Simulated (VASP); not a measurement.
Write the native input for VASP 6.6.1 that does the following.

```
Task                   : single point
Functional             : PBE
Potentials or basis    : VASP PAW PBE potentials, release 64 (Mo_sv_GW, C_GW)
Cutoff                 : 500 eV
k mesh                 : 5 × 5 × 3
Occupations            : gaussian, width 0.02 eV
Spin                   : no spin polarisation
Further INCAR settings : ALGO = Fast; EDIFF = 1e-06; NBANDS = 23
```

The structure of Mo2C lies in POSCAR:

```
Mo2C
1.0
    3.0560497016      0.0000000000      0.0000000000
   -1.5280248508      2.6466166768      0.0000000000
    0.0000000000      0.0000000000      4.6389568500
Mo C
2 1
Direct
    0.6666666667      0.3333333333      0.7502315700
    0.3333333333      0.6666666667      0.2497684300
    0.0000000000      0.0000000000      0.5000000000
```

The cell comes from a database or a generator and needn't be the stable form of this composition.

One way to write it, as run:

INCAR

```
  PREC = Accurate
  ENCUT = 500
  EDIFF = 1E-6
  ISMEAR = 0
  SIGMA = 0.02
  LREAL = F
  LASPH = T
  NELM = 100
  ALGO = Fast
  ISIF = 2
  LWAVE = F
  LCHARG = F
  GGA = PE
  NBANDS = 23
```

KPOINTS

```
regular mesh
0
Gamma
  5 5 3
```

Potentials or basis: VASP PAW PBE potentials, release 64 (Mo_sv_GW, C_GW).

Launch:

```bash
$ cat potpaw_PBE.64/Mo_sv_GW/POTCAR potpaw_PBE.64/C_GW/POTCAR > POTCAR
$ mpirun -np 1 vasp_std > vasp.out
```

It gave:

```yaml
Pressure: 0.7 GPa
Largest_force: 0.014 eV/Å
Band_gap_on_the_k_mesh: none (metal or under the smearing width)
```

Caveat: the k mesh is coarse (spacing up to 0.47 Å⁻¹), so the values aren't converged; the cutoff is under 1.25 times the usual one of these potentials, so pressure, stress and relaxed cells hold a basis-set (Pulay) error.

Wall time 39 s on 1 thread of Intel(R) Xeon(R) Platinum 8375C CPU @ 2.90GHz (Ice Lake), on a shared host, peak memory 0.15 GiB.
